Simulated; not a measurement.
# ZrB2: the cost of one run

Program: an electronic-structure code. Level of theory: DFT PBE, scalar-relativistic, plane waves, PAW. These are calculated values, not measurements.

1 further run of the same task is left out (set aside as unsound or not needed).

**1. The starting structure**

The structure is hexagonal, space group P6/mmm (No. 191). Conventional cell: a = 3.110 Å, b = 3.110 Å, c = 3.270 Å, α = 90.00°, β = 90.00°, γ = 120.00°. Nb (site symmetry 6/mmm) is surrounded by 12 B at 2.43 Å. B (site symmetry -6m2) has 3 B at 1.80 Å and 6 Nb at 2.43 Å as nearest neighbours.

Coordinates:

```
Nb B
1.0
     3.11000    0.00000    0.00000
    -1.55500    2.69334    0.00000
     0.00000    0.00000    3.27000
Nb B
1 2
Direct
  0.00000 0.00000 0.00000
  0.33333 0.66667 0.50000
  0.66667 0.33333 0.50000
```

The structure comes from the Crystallography Open Database.

**2. Substitution of an element, cell strained: Nb → Zr, first probe**

What differs from the listed cell: Zr takes all sites of Nb, and lengths are scaled by 1.020 as a first guess of the size; strain xx, yy, zz, yz, xz, xy = +3.2, +3.2, +3.2, +0.0, +0.0, +0.0 %.

input.yaml

```yaml
crystal:
  lattice:
    - [3.2748783586, 0.0, 0.0]
    - [-1.6374391793, 2.8361278528, 0.0]
    - [0.0, 0.0, 3.4433603698]
  atoms:
    - { symbol: Zr, position: [0.0, 0.0, 0.0] }
    - { symbol: B, position: [0.3333333333, 0.6666666667, 0.5] }
    - { symbol: B, position: [0.6666666667, 0.3333333333, 0.5] }
basis:
  ecutwfc: 420
kpoints:
  mp_grid: { grid: [6, 6, 6] }
hamiltonian:
  xc: pbe
scf:
  occupations: { method: gaussian, width: 0.1 }
output:
  forces: true
  stress: true
  eigenvalues: true
```

Started as:

```console
$ dft run input.yaml --threads 1 --pin off --max-ram 1331MiB --backend cpu --events-out ev --progress --plain --runs-dir out
```

What time and memory should one allow on 1 thread of an x86-64 CPU, shared host?

About 2.2 s, with a peak of 0.31 GiB.
